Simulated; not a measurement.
# MgTl (Pm-3m): equation of state

Aim: energy against volume of MgTl in PBE, for its equilibrium volume and stiffness.

Program: an electronic-structure code. These are calculated values, not measurements. Logs are shortened: lines on timing, memory, paths and dates and some standing lists are left out, and cuts for length are marked.

### Step 1. Starting point

Symmetry: Pm-3m, No. 221, cubic system. Conventional cell: a = 3.628 Å, b = 3.628 Å, c = 3.628 Å, α = 90.00°, β = 90.00°, γ = 90.00°. Tl (site symmetry m-3m) is surrounded by 8 Mg at 3.14 Å. Mg (site symmetry m-3m) has 8 Tl at 3.14 Å as nearest neighbours.

### Step 2. Single point, PBE, 22.44 Å³/atom (volume scaled by 0.94)

input.yaml reads:

```yaml
crystal:
  lattice:
    - [3.5539384024, 0.0, 0.0]
    - [0.0, 3.5539384024, 0.0]
    - [0.0, 0.0, 3.5539384024]
  atoms:
    - { symbol: Tl, position: [0.5, 0.5, 0.5] }
    - { symbol: Mg, position: [0.0, 0.0, 0.0] }
hamiltonian:
  xc: pbe
  pseudopotentials: { kind: paw }
kpoints:
  mp_grid: { grid: [7, 7, 7] }
scf:
  occupations: { method: fermi_dirac, width: 0.05 }
output:
  forces: true
  stress: true
  eigenvalues: true
```

Potentials or basis: built-in PAW.

Run with:

```console
$ dft run input.yaml --threads 2 --pin off --max-ram 5120MiB --backend cpu --events-out ev --progress --plain --runs-dir out
```

Standard output:

```text
Warning: RAYON_NUM_THREADS=2 ignored (pool sized by the plan → 2); use --threads N
Engine: dft, aarch64-unknown-linux-gnu
Pseudopotentials: kind: paw
Pseudopotential: Tl, paw, valence charge 13, recommended cutoff 420 eV (normal), Tl.paw
Pseudopotential: Mg, paw, valence charge 10, recommended cutoff 420 eV (normal), Mg.paw
Functional definition: PBE
  parameter kappa = 0.804
  parameter beta = 0.06672455060314922
  exchange = pbe_x(kappa = kappa, mu = beta*pi^2/3)
  correlation = pbe_c(beta = beta)
Crystal: 2 atoms, lattice volume = 44.888 Å³
Basis set: ecut = 420 eV, 895 PW (Γ), exchange–correlation on 48×48×48 points (8 copies of the dense FFT grid, shifted against one another)
Bands: 16, of which v1, the nominal top of the filled ones, is band 12 counted from 1 (11 counted from 0)
Symmetry: 48 space group operations
Space group: Pm-3m (ITA 221), of the structure as read, at distance tolerance 3.6e-5 Å
k-points: 20 of 343
Non-local potential: Tl, projectors of the file, l = 0: 2, l = 1: 2, l = 2: 2, l = 3: 1
Non-local potential: Mg, projectors of the file, l = 0: 3, l = 1: 2, l = 2: 1
PAW form: soft (Blöchl's): semilocal exchange-correlation on the pseudo side does not see the compensation charge
PAW one-centre angular grid: Tl, 590 points (default); XC on 64 Gauss nodes
PAW one-centre angular grid: Mg, 110 points (default); XC on 64 Gauss nodes
Initial density: superposition of atomic densities (neutral atoms: chi_scale 0, normalization atom), corrected by the library's trained network
Initial wavefunctions: pseudopotential atomic-orbital guess
Functional: x = pbe(κ = 0.804, μ = 0.2195149727645171), c = pbe(β = 0.06672455060314922)
SCF iter   1: F=—  HF=-13367.967799 eV  |F-HF|=—  |Δ(HF+E_count)|=         —  Δρ=2.74e-3  dr2=8.92e-3  ethr=1.77e-3  ⟨swp⟩=6.0  Hψ=1622  notcnv=0
preconditioner: auto → none  [insulator: Δε(μ)=0.421 eV  Ē_g=14.015 eV  σ=0.050 eV  W_gap=0.96  n_scr=6 (ndim 8)  ℏωp=21.5 eV  f_vac=0.000  D(μ)=0.19/eV (n_scr^D=0)  ε∞_Penn≈3.3]
SCF iter   2: F=—  HF=-13367.963716 eV  |F-HF|=—  |Δ(HF+E_count)|=   4.08e-3  Δρ=1.05e-3  dr2=6.06e-4  ethr=3.88e-5  ⟨swp⟩=2.4  Hψ=619  notcnv=0  defer=7
SCF iter   3: F=—  HF=-13367.963550 eV  |F-HF|=—  |Δ(HF+E_count)|=   1.66e-4  Δρ=3.28e-4  dr2=6.21e-5  ethr=2.64e-6  ⟨swp⟩=2.0  Hψ=417  notcnv=0  defer=7
SCF iter   4: F=—  HF=-13367.963624 eV  |F-HF|=—  |Δ(HF+E_count)|=   7.42e-5  Δρ=9.15e-5  dr2=2.16e-6  ethr=2.70e-7  ⟨swp⟩=1.9  Hψ=358  notcnv=0  defer=7
iter 5 did not close the SCF: its close was put off for the readings that it lacked (scf_convergence_deferred on its scf_iter line)
SCF iter   5: F=-13367.963625 eV  HF=-13367.963625 eV  |F-HF|=7.88e-9  |Δ(HF+E_count)|=   9.39e-7  Δρ=9.45e-6  dr2=3.74e-8  ethr=9.40e-9  ⟨swp⟩=2.6  Hψ=547  notcnv=0  defer=7
SCF iter   6: F=-13367.963625 eV  HF=-13367.963625 eV  |F-HF|=1.30e-9  |Δ(HF+E_count)|=   1.62e-9  Δρ=1.40e-6  dr2=1.50e-9  ethr=1.63e-10  ⟨swp⟩=3.3  Hψ=1180  notcnv=0
SCF 1 converged in 6 iterations: F = -13367.963625 eV  dr2 = 1.50e-9
SCF converged after 6 iterations
Free energy (F): -13367.963625 eV
Harris-Foulkes:  -13367.963625 eV  (|F-HF|=1.30e-9)
Internal energy: -13367.961340 eV  (E = F + TS)
E sigma→0 (E₀):  -13367.962482 eV
Entropy (-TS):   -0.002285 eV (-1.143 meV/atom)
Fermi energy:    10.124420 eV
--- Per-component energies (eV) ---
  E_band       = -316.732129
  E_kinetic    = 411.253149
  E_local      = -2352.766892  (includes V_loc(G=0)·N_el)
  E_nonlocal   = 412.052907
  E_hartree    = 847.943874
  E_xc         = -260.372094
  E_vxc        = -180.686274  (∫ρ·V_xc dr)
  E_paw        = -10457.459226  (= ΣΔE_a)
  E_vpaw       = -302.471783  (= ΣTr[D̂ρ^β])
  E_aug_tail   = 0.000027  (compensation charges beyond the density's cutoff)
  E_ewald      = -1968.613085
  E_smearing   = -0.002285  (= −TS)
  E_closure    = -0.000000  (closes the sum)
  Σ components = -13367.963625   (vs F -13367.963625, Δ=0.00e0)
--- Forces (eV/Å), atoms counted from 1 ---
  atom   1  Tl     0.00000000     0.00000000     0.00000000
  atom   2  Mg    -0.00000000     0.00000000     0.00000000
  max |Σ_I F_I| component: 2.97e-29 eV/Å
--- Stress (GPa, compression-positive) ---
        4.420955       0.000000       0.000000
        0.000000       4.420955       0.000000
        0.000000       0.000000       4.420955
  P = ⅓ Tr σ = 4.4210 GPa (44.210 kbar)
--- Band table (eV; the first three rows and the last of 20) ---
  k-point 0: bands = ["-66.4870", "-33.2393", "-33.2393", "-33.2393", "-1.7401", "-1.7401", "-1.3173", "-1.3173", "-1.3173", "0.1901", "12.7190", "12.7190", "12.7190", "14.2128", "15.5735", "15.5735"]
  k-point 1: bands = ["-66.4870", "-33.2402", "-33.2393", "-33.2393", "-1.7321", "-1.6769", "-1.3472", "-1.3472", "-1.3141", "0.4457", "10.3628", "13.0049", "13.0049", "14.8676", "15.6664", "17.8252"]
  k-point 2: bands = ["-66.4869", "-33.2422", "-33.2391", "-33.2391", "-1.7139", "-1.5488", "-1.4131", "-1.4131", "-1.3068", "1.2195", "7.6028", "13.8020", "13.8020", "15.4901", "15.9164", "19.7854"]
  k-point 19: bands = ["-66.4865", "-33.2430", "-33.2430", "-33.2430", "-1.6730", "-1.6650", "-1.6650", "-1.1168", "-1.1168", "6.0721", "9.6420", "9.7420", "9.7420", "12.2278", "12.7925", "12.7925"]
```

Wall time 0.45 s (2 threads of Arm Neoverse V2, shared host); peak memory 0.27 GiB.

What came out:

- Free energy: -13367.9636 eV
- Pressure: 4.4 GPa
- Band gap on the k mesh: none (metal or under the smearing width)

### Step 3. Single point, PBE, 22.92 Å³/atom (volume scaled by 0.96)

input.yaml, as its differences from that of step 2:

```diff
@@ -2,5 +2,5 @@
   lattice:
-    - [3.5539384024, 0.0, 0.0]
-    - [0.0, 3.5539384024, 0.0]
-    - [0.0, 0.0, 3.5539384024]
+    - [3.5789669623, 0.0, 0.0]
+    - [0.0, 3.5789669623, 0.0]
+    - [0.0, 0.0, 3.5789669623]
   atoms:
```

Potentials or basis: built-in PAW.

Run with:

```console
$ dft run input.yaml --threads 2 --pin off --max-ram 5120MiB --backend cpu --events-out ev --progress --plain --runs-dir out
```

Run time: 0.46 s. Hardware: 2 threads of Arm Neoverse V2, shared host; peak memory 0.27 GiB.

The run converged. Its results:

```yaml
Free_energy: -13367.9864 eV
Pressure: 3.3 GPa
Band_gap_on_the_k_mesh: none (metal or under the smearing width)
```

### Step 4. Single point, PBE, 23.40 Å³/atom (volume scaled by 0.98)

input.yaml, as its differences from that of step 3:

```diff
@@ -2,5 +2,5 @@
   lattice:
-    - [3.5789669623, 0.0, 0.0]
-    - [0.0, 3.5789669623, 0.0]
-    - [0.0, 0.0, 3.5789669623]
+    - [3.603650273, 0.0, 0.0]
+    - [0.0, 3.603650273, 0.0]
+    - [0.0, 0.0, 3.603650273]
   atoms:
```

Run with:

```console
$ dft run input.yaml --threads 2 --pin off --max-ram 5120MiB --backend cpu --events-out ev --progress --plain --runs-dir out
```

Wall time 0.52 s (2 threads of Arm Neoverse V2, shared host); peak memory 0.28 GiB.

Results (log left out):

* Free energy: -13368.0027 eV
* Pressure: 2.2 GPa
* Band gap on the k mesh: none (metal or under the smearing width)

### Step 5. Single point, PBE, 23.88 Å³/atom

input.yaml, as its differences from that of step 4:

```diff
@@ -2,5 +2,5 @@
   lattice:
-    - [3.603650273, 0.0, 0.0]
-    - [0.0, 3.603650273, 0.0]
-    - [0.0, 0.0, 3.603650273]
+    - [3.628, 0.0, 0.0]
+    - [0.0, 3.628, 0.0]
+    - [0.0, 0.0, 3.628]
   atoms:
@@ -19 +19,5 @@
   eigenvalues: true
+  write_density: true
+  write_potential: true
+  elf: true
+  volumetric_format: npy
```

Run with:

```console
$ dft run input.yaml --threads 2 --pin off --max-ram 5120MiB --backend cpu --events-out ev --progress --plain --runs-dir out
```

Run time: 0.67 s. Hardware: 2 threads of Arm Neoverse V2, shared host; peak memory 0.28 GiB.

It converged, with:

* Free energy: -13368.0131 eV
* Pressure: 1.3 GPa
* Band gap on the k mesh: none (metal or under the smearing width)

### Step 6. Single point, PBE, 24.35 Å³/atom (volume scaled by 1.02)

input.yaml, as its differences from that of step 5:

```diff
@@ -2,5 +2,5 @@
   lattice:
-    - [3.628, 0.0, 0.0]
-    - [0.0, 3.628, 0.0]
-    - [0.0, 0.0, 3.628]
+    - [3.6520271903, 0.0, 0.0]
+    - [0.0, 3.6520271903, 0.0]
+    - [0.0, 0.0, 3.6520271903]
   atoms:
@@ -19,5 +19 @@
   eigenvalues: true
-  write_density: true
-  write_potential: true
-  elf: true
-  volumetric_format: npy
```

Potentials or basis: built-in PAW.

Run with:

```console
$ dft run input.yaml --threads 2 --pin off --max-ram 5120MiB --backend cpu --events-out ev --progress --plain --runs-dir out
```

Run time: 0.53 s. Hardware: 2 threads of Arm Neoverse V2, shared host; peak memory 0.28 GiB.

The run converged. Its results:

```yaml
Free_energy: -13368.0183 eV
Pressure: 0.5 GPa
Band_gap_on_the_k_mesh: none (metal or under the smearing width)
```

### Step 7. Single point, PBE, 24.83 Å³/atom (volume scaled by 1.04)

input.yaml, as its differences from that of step 6:

```diff
@@ -2,5 +2,5 @@
   lattice:
-    - [3.6520271903, 0.0, 0.0]
-    - [0.0, 3.6520271903, 0.0]
-    - [0.0, 0.0, 3.6520271903]
+    - [3.6757423171, 0.0, 0.0]
+    - [0.0, 3.6757423171, 0.0]
+    - [0.0, 0.0, 3.6757423171]
   atoms:
```

Run with:

```console
$ dft run input.yaml --threads 2 --pin off --max-ram 5120MiB --backend cpu --events-out ev --progress --plain --runs-dir out
```

Wall time 0.53 s (2 threads of Arm Neoverse V2, shared host); peak memory 0.28 GiB.

It converged, with:

```yaml
Free_energy: -13368.0190 eV
Pressure: -0.2 GPa
Band_gap_on_the_k_mesh: none (metal or under the smearing width)
```

### Step 8. Single point, PBE, 25.31 Å³/atom (volume scaled by 1.06)

input.yaml, as its differences from that of step 7:

```diff
@@ -2,5 +2,5 @@
   lattice:
-    - [3.6757423171, 0.0, 0.0]
-    - [0.0, 3.6757423171, 0.0]
-    - [0.0, 0.0, 3.6757423171]
+    - [3.6991553197, 0.0, 0.0]
+    - [0.0, 3.6991553197, 0.0]
+    - [0.0, 0.0, 3.6991553197]
   atoms:
```

Run with:

```console
$ dft run input.yaml --threads 2 --pin off --max-ram 5120MiB --backend cpu --events-out ev --progress --plain --runs-dir out
```

It took 0.53 s on 2 threads of Arm Neoverse V2, shared host; peak memory 0.28 GiB.

It converged, with:

```
Free energy            : -13368.0158 eV
Pressure               : -0.8 GPa
Band gap on the k mesh : none (metal or under the smearing width)
```

### Step 9. Equation of state, PBE

Potentials or basis: built-in PAW.

This step only gathers the single runs of the series.

What came out:

```
Equilibrium volume                      : 24.67 Å³/atom
Bulk modulus                            : 36 GPa
Pressure derivative of the bulk modulus : 5.5
```

Energy against volume, from the lowest point:
```
volume (Å³/atom)  energy (meV/atom)
          22.444              27.70
          22.922              16.28
          23.399               8.16
          23.877               2.96
          24.354               0.34
          24.832               0.00
          25.309               1.63
```

Spin-orbit coupling is left out, which matters for the levels of Tl. Zero-point motion and thermal expansion aren't in these numbers.
